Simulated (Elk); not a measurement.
# GaSb (F-43m) in Elk: further runs

Runs on GaSb. Level: PBEsol. Tasks: equation of state.

All numbers are computed with Elk 11.2.3 (patched build); they aren't measurements. Logs are shortened: lines on timing, memory, paths and dates and some standing lists are left out, and cuts for length are marked.

## 1. The structure

It takes space group F-43m (No. 216, cubic). Conventional cell: a = 6.118 Å, b = 6.118 Å, c = 6.118 Å, α = 90.00°, β = 90.00°, γ = 90.00°. Sb (site symmetry -43m) has 4 Ga at 2.65 Å as nearest neighbours. Ga (site symmetry -43m) is surrounded by 4 Sb at 2.65 Å.

## 2. Equation of state, PBEsol, 26.91 Å³/atom (volume scaled by 0.94)

File elk.in:

```
tasks
  0

xctype
  22

rgkmax
  10.0

gmaxvr
  20.0

lmaxapw
  10

lmaxo
  8

nrmtscf
  1.5

nxlo
  2

lorbcnd
  .true.

nempty
  8

epspot
  1e-06

epsengy
  1e-05

maxscl
  120

stype
  3

swidth
  0.001837466

tforce
  .true.

sppath
  './'

avec
  0.00000000000 5.66266620115 5.66266620115
  5.66266620115 0.00000000000 5.66266620115
  5.66266620115 5.66266620115 0.00000000000

atoms
  2
  'Sb.in'
  1
  0.7500000000 0.7500000000 0.7500000000   0.000 0.000 0.000
  'Ga.in'
  1
  0.0000000000 0.0000000000 0.0000000000   0.000 0.000 0.000

ngridk
  8 8 8
```

File Sb.in:

```
 'Sb'                                       : spsymb
 'antimony'                                 : spname
  -51.0000                                  : spzn
   221954.9021                              : spmass
  0.280056E-06    2.4400    44.3358    600    : rminsp, rmt, rmaxsp, nrmt
  17                                        : nstsp
   1   0   1   2.00000  T                   : nsp, lsp, ksp, occsp, spcore
   2   0   1   2.00000  T
   2   1   1   2.00000  T
   2   1   2   4.00000  T
   3   0   1   2.00000  T
   3   1   1   2.00000  T
   3   1   2   4.00000  T
   3   2   2   4.00000  T
   3   2   3   6.00000  T
   4   0   1   2.00000  T
   4   1   1   2.00000  T
   4   1   2   4.00000  T
   4   2   2   4.00000  F
   4   2   3   6.00000  F
   5   0   1   2.00000  F
   5   1   1   1.00000  F
   5   1   2   2.00000  F
   1                                        : apword
    0.1500   0  F                           : apwe0, apwdm, apwve
   0                                        : nlx
   5                                        : nlorb
   0   2                                    : lorbl, lorbord
    0.1500   0  F                           : lorbe0, lorbdm, lorbve
    0.1500   1  F
   1   2                                    : lorbl, lorbord
    0.1500   0  F                           : lorbe0, lorbdm, lorbve
    0.1500   1  F
   2   2                                    : lorbl, lorbord
    0.1500   0  F                           : lorbe0, lorbdm, lorbve
    0.1500   1  F
   2   2                                    : lorbl, lorbord
    0.1500   0  F                           : lorbe0, lorbdm, lorbve
   -1.2137   0  T
   0   2                                    : lorbl, lorbord
    0.1500   0  F                           : lorbe0, lorbdm, lorbve
   -0.4804   0  T
```

File Ga.in:

```
 'Ga'                                       : spsymb
 'gallium'                                  : spname
  -31.0000                                  : spzn
   127097.2539                              : spmass
  0.359211E-06    2.2500    55.5610    500    : rminsp, rmt, rmaxsp, nrmt
  11                                        : nstsp
   1   0   1   2.00000  T                   : nsp, lsp, ksp, occsp, spcore
   2   0   1   2.00000  T
   2   1   1   2.00000  T
   2   1   2   4.00000  T
   3   0   1   2.00000  T
   3   1   1   2.00000  T
   3   1   2   4.00000  T
   3   2   2   4.00000  F
   3   2   3   6.00000  F
   4   0   1   2.00000  F
   4   1   1   1.00000  F
   1                                        : apword
    0.1500   0  F                           : apwe0, apwdm, apwve
   0                                        : nlx
   4                                        : nlorb
   0   2                                    : lorbl, lorbord
    0.1500   0  F                           : lorbe0, lorbdm, lorbve
    0.1500   1  F
   1   2                                    : lorbl, lorbord
    0.1500   0  F                           : lorbe0, lorbdm, lorbve
    0.1500   1  F
   2   2                                    : lorbl, lorbord
    0.1500   0  F                           : lorbe0, lorbdm, lorbve
    0.1500   1  F
   2   2                                    : lorbl, lorbord
    0.1500   0  F                           : lorbe0, lorbdm, lorbve
   -0.7036   0  T
```

Potentials or basis: APW+lo converged.

Run with:

```bash
$ OMP_NUM_THREADS=2 elk
```

INFO.OUT:

```text
┌─────────────────────────┐
│ Elk code version 11.2.3 │
└─────────────────────────┘

All units are atomic (Hartree, Bohr, etc.)

┌─────────────────────────────────────────────────┐
│ Ground-state run starting from atomic densities │
└─────────────────────────────────────────────────┘

Lattice vectors :
   0.000000000       5.662666201       5.662666201
   5.662666201       0.000000000       5.662666201
   5.662666201       5.662666201       0.000000000

Reciprocal lattice vectors :
 -0.5547903659      0.5547903659      0.5547903659
  0.5547903659     -0.5547903659      0.5547903659
  0.5547903659      0.5547903659     -0.5547903659

Unit cell volume      :    363.1557136
Brillouin zone volume :   0.6830409220

Muffin-tin inner radius fraction :   0.1000000000E-01

Nuclei treated as point charges

Species : 1 (Sb)
 parameters loaded from : Sb.in
 name : antimony
 nuclear charge    :   -51.00000000
 electronic charge :    51.00000000
 atomic mass :    221954.9021
 muffin-tin radius :    2.440000000
 number of radial points in muffin-tin :    897
 inner part over the whole radius :   0.9966864813E-02
 number on inner part of muffin-tin    :    645
 approximate nuclear radius :   0.8886795689E-04
 number of mesh points to nuclear radius :    338
 atomic positions (lattice), magnetic fields (Cartesian) :
  1 :   0.00000000  0.00000000  0.00000000    0.00000000  0.00000000  0.00000000

Species : 2 (Ga)
 parameters loaded from : Ga.in
 name : gallium
 nuclear charge    :   -31.00000000
 electronic charge :    31.00000000
 atomic mass :    127097.2539
 muffin-tin radius :    2.250000000
 number of radial points in muffin-tin :    749
 inner part over the whole radius :   0.9902626786E-02
 number on inner part of muffin-tin    :    534
 approximate nuclear radius :   0.7562051033E-04
 number of mesh points to nuclear radius :    269
 atomic positions (lattice), magnetic fields (Cartesian) :
  1 :   0.25000000  0.25000000  0.25000000    0.00000000  0.00000000  0.00000000

Total number of atoms per unit cell :    2
Total muffin-tin volume :    108.5625890
 ratio of muffin-tin to unit cell volume :   0.2989422578

Spin treatment :
 spin-unpolarised

Number of Bravais lattice symmetries :   48
Number of crystal symmetries         :   24
Crystal has no inversion symmetry
Complex Hermitian eigensolver will be used

k-point grid :      8     8     8
k-point offset :    0.000000000       0.000000000       0.000000000
k-point set is reduced with full crystal symmetry group
Total number of k-points :       43

Muffin-tin radius times maximum |G+k| :    10.00000000
 using average radius
Maximum |G+k| for APW functions       :    4.264392324
Maximum (1/2)|G+k|²                   :    9.092520947
Maximum |G| for potential and density :    20.00000000
Constant for pseudocharge density :   12
 order of it for each species :   19  19
 order of it for pair densities of each species (exact exchange by exxq0 0: 21) :   19  18
Radial integration step length :    1

G-vector grid sizes :     54    54    54
Number of G-vectors :    49061

Maximum angular momentum used for
 APW functions            :   10
 outer part of muffin-tin :    8
 inner part of muffin-tin :    2

Total nuclear charge    :   -82.00000000
Total core charge       :    54.00000000
Total valence charge    :    28.00000000
Total excess charge     :    0.000000000
Total electronic charge :    82.00000000

Effective Wigner radius, rₛ :    1.018740269

Number of empty states         :     16
Total number of valence states :     31
Total number of core states    :     54

Conduction state local-orbitals added automatically
Third-order local-orbitals added for an l without core states : F
Total number of local-orbitals :    223

Exchange-correlation functional :     22     0     0
 PBEsol, Phys. Rev. Lett. 100, 136406 (2008)
 gradient requirement :    1
 generalised gradient approximation (GGA)

Smearing type :    3
[... 16 lines left out ...]

Energies :
 Fermi                       :     0.10970475364208
 sum of occupied eigenvalues :     -5048.5216603597
 electron kinetic            :      8817.4324742529
 core electron kinetic       :      8536.7762302368
 Coulomb                     :     -16999.307099762
 Coulomb potential           :     -13542.935264338
 nuclear-nuclear             :     -832.95569503068
 electron-nuclear            :     -18805.406323777
 Madelung                    :     -10227.839467594
 xc potential                :     -323.01887027491
 exchange                    :     -237.21753153146
 correlation                 :     -4.8324603001182
 electron entropic           :    -0.51751887782761E-06
 total energy                :     -8423.9246178586

Density of states at Fermi energy :   0.1932154034E-01
 (states/Hartree/unit cell)

Estimated indirect band gap :   0.2324636379E-01
 from k-point 1 to k-point 1
Estimated direct band gap   :   0.2324636379E-01
 at k-point 1

Charges :
 core                        :    54.00000000
 valence                     :    28.00000000
 interstitial                :    3.850382385
 muffin-tins (core leakage)
  species : 1 (Sb)
   atom 1                    :    48.74609262     (  0.1899905491E-02)
  species : 2 (Ga)
   atom 1                    :    29.40352500     (  0.1742264624E-02)
 total in muffin-tins        :    78.14961762
 total calculated charge     :    81.99642141
 total charge                :    82.00000000
 error                       :   0.3578585918E-02

┌─────────────────┐
│ Loop number : 2 │
└─────────────────┘

Energies :
 Fermi                       :     0.11056537060687
 sum of occupied eigenvalues :     -5048.4738539435
 electron kinetic            :      8817.3916196958
 core electron kinetic       :      8536.7295138991
 Coulomb                     :     -16999.341765167
 Coulomb potential           :     -13542.927667509
 nuclear-nuclear             :     -832.95569503068
 electron-nuclear            :     -18805.481238449
 Madelung                    :     -10227.877931413
 xc potential                :     -322.93780613010
 exchange                    :     -237.21980853861
 correlation                 :     -4.8324926799758
 electron entropic           :    -0.52945272699457E-06
 total energy                :     -8424.0024472194

Density of states at Fermi energy :   0.1983188824E-01
 (states/Hartree/unit cell)

Estimated indirect band gap :   0.2315116392E-01
 from k-point 1 to k-point 1
Estimated direct band gap   :   0.2315116392E-01
 at k-point 1

Charges :
 core                        :    54.00000000
 valence                     :    28.00000000
 interstitial                :    3.850445477
 muffin-tins (core leakage)
  species : 1 (Sb)
   atom 1                    :    48.74544587     (  0.1899399804E-02)
  species : 2 (Ga)
   atom 1                    :    29.40410865     (  0.1740873358E-02)
 total in muffin-tins        :    78.14955452
 total calculated charge     :    81.99642313
 total charge                :    82.00000000
 error                       :   0.3576871841E-02

RMS change in Kohn-Sham potential (target) :   0.8841025652E-01 (  0.1000000000E-05)
Absolute change in total energy (target)   :   0.7782936085E-01 (  0.1000000000E-04)

[... 13 loops left out; their totals and residuals stand in TOTENERGY.OUT and RMSDVS.OUT ...]

┌──────────────────┐
│ Loop number : 16 │
└──────────────────┘

Energies :
 Fermi                       :     0.20934578520574
 sum of occupied eigenvalues :     -5041.4352333486
 electron kinetic            :      8819.1046193854
 core electron kinetic       :      8536.9471778967
 Coulomb                     :     -17000.472124787
 Coulomb potential           :     -13542.414717107
 nuclear-nuclear             :     -832.95569503068
 electron-nuclear            :     -18808.053084271
 Madelung                    :     -10229.264766233
 xc potential                :     -318.12513562651
 exchange                    :     -237.30156237227
 correlation                 :     -4.8340241650702
 electron entropic           :    -0.32468729885355E-05
 total energy                :     -8423.5030951853

Density of states at Fermi energy :   0.1627397660
 (states/Hartree/unit cell)

Estimated indirect band gap :   0.1580351157E-01
 from k-point 1 to k-point 1
Estimated direct band gap   :   0.1580351157E-01
 at k-point 1

Charges :
 core                        :    54.00000000
 valence                     :    28.00000000
 interstitial                :    3.871654733
 muffin-tins (core leakage)
  species : 1 (Sb)
   atom 1                    :    48.70798489     (  0.1851459931E-02)
  species : 2 (Ga)
   atom 1                    :    29.42036038     (  0.1671066260E-02)
 total in muffin-tins        :    78.12834527
 total calculated charge     :    81.99652315
 total charge                :    82.00000000
 error                       :   0.3476849083E-02

RMS change in Kohn-Sham potential (target) :   0.4639424975E-08 (  0.1000000000E-05)
Absolute change in total energy (target)   :   0.2958049663E-05 (  0.1000000000E-04)

Convergence targets achieved

┌──────────────────┐
│ Loop number : 17 │
└──────────────────┘

Energies :
 Fermi                       :     0.20934578839283
 sum of occupied eigenvalues :     -5041.4352331177
 electron kinetic            :      8819.1046197264
 core electron kinetic       :      8536.9471781505
 Coulomb                     :     -17000.472124943
 Coulomb potential           :     -13542.414717354
 nuclear-nuclear             :     -832.95569503068
 electron-nuclear            :     -18808.053084328
 Madelung                    :     -10229.264766266
 xc potential                :     -318.12513548964
 exchange                    :     -237.30156237176
 correlation                 :     -4.8340241652459
 electron entropic           :    -0.32468741632037E-05
 total energy                :     -8423.5030950003

Density of states at Fermi energy :   0.1627398320
 (states/Hartree/unit cell)

Estimated indirect band gap :   0.1580351097E-01
 from k-point 1 to k-point 1
Estimated direct band gap   :   0.1580351097E-01
 at k-point 1

Charges :
 core                        :    54.00000000
 valence                     :    28.00000000
 interstitial                :    3.871654751
 muffin-tins (core leakage)
  species : 1 (Sb)
   atom 1                    :    48.70798488     (  0.1851459929E-02)
  species : 2 (Ga)
   atom 1                    :    29.42036037     (  0.1671066261E-02)
 total in muffin-tins        :    78.12834525
 total calculated charge     :    81.99652315
 total charge                :    82.00000000
 error                       :   0.3476849085E-02

┌──────────────────────────────┐
│ Self-consistent loop stopped │
└──────────────────────────────┘

Warning : core states of species 1 leak from the muffin-tin :   0.1851459929E-02

Warning : core states of species 2 leak from the muffin-tin :   0.1671066261E-02

Wrote STATE.OUT

Warning : forces can be off the total's slope at a low rgkmax or by a GGA

Forces :
 species :    1 (Sb)
  atom :    1
   Hellmann-Feynman          :    -0.00000000   -0.00000000    0.00000000
   IBS                       :     0.00000000    0.00000000   -0.00000000
   total force               :     0.00000000   -0.00000000   -0.00000000
   total magnitude           :     0.00000000
 species :    2 (Ga)
  atom :    1
   Hellmann-Feynman          :     0.00000000    0.00000000   -0.00000000
   IBS                       :    -0.00000000   -0.00000000    0.00000000
   total force               :    -0.00000000    0.00000000    0.00000000
   total magnitude           :     0.00000000
```

It took 2.3 min on 2 threads of Arm Neoverse V2, shared host; peak memory 0.24 GiB.

Results:

- Free energy: -229215.1963 eV
- Band gap on the k mesh: 0.43 eV, direct

Caveat: spin-orbit coupling is left out, which moves the levels of the heavy elements; some core charge leaks from the spheres.

(Continued in part 2 of 2.)
